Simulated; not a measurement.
## CdTe: what the electron mass says about interband coupling

These are results of DFT PBE, scalar-relativistic, plane waves, PAW, not measurements.

Settings: cutoff 420 eV, Γ-centred mesh 9×9×4 on the computed 4-atom cell, Gaussian smearing of 0.02 eV; no spin polarisation.

Relaxed cell: P6_3mc, a = 4.676 Å, b = 4.676 Å, c = 7.668 Å, α = 90.00°, β = 90.00°, γ = 120.00°, 4 atoms in the primitive cell. This wurtzite form isn't the usual stable structure of the compound.

The direct gap at Γ is 0.614 eV, and at Γ the conduction band has a mass of 0.0596 mₑ and the lightest hole 0.0629 mₑ, both along x.

**Question.** Use two-band k·p theory to get the Kane energy. As an exercise, what mass follows if the true gap is 1.5 times the computed one (semilocal functionals can miss by more, threefold or worse in zinc and cadmium oxides)?

**Answer.** Coupling to the valence top alone gives mₑ/m* = 1 + E_P/E_g, so E_P = E_g (mₑ/m* − 1) = 0.614 × (16.78 − 1) = 9.7 eV. The light hole is the mirror band, mₑ/mₗₕ = E_P/E_g − 1, and gives 10.4 eV; the spread shows what other bands add. Fits to experiment give about 15 to 31 eV for common tetrahedral semiconductors; the figure from the electron is a net one, lowered by higher conduction bands, and semilocal functionals tend to give less. The masses are differences over ±0.02 1/Å, where the band is already less curved, so E_P is about 4 % low. With E_P fixed and E_g = 0.92 eV the mass becomes 0.0868 mₑ: in this model the mass grows with the gap, in proportion where E_P ≫ E_g, which is why functionals that close gaps give light electrons. A correction that opens the gap also strengthens the coupling, so the true mass usually rises less. Remote bands and spin-orbit splitting are left out of the model.

Spin-orbit coupling is left out, which matters for the bands of heavy elements.

Time and hardware: of two of the runs behind this (inputs of 4 atoms), the shorter needed 26 s of wall time and the longer 2 min, on one thread of AMD EPYC 7R32 (Zen 2). For example: PBE single point, 2 min. Launch command: `dft run input.yaml --threads 1 --pin off --max-ram 2560MiB --backend cpu --events-out ev --progress --plain --runs-dir out`. The hosts were shared with other jobs. The program was a development build.
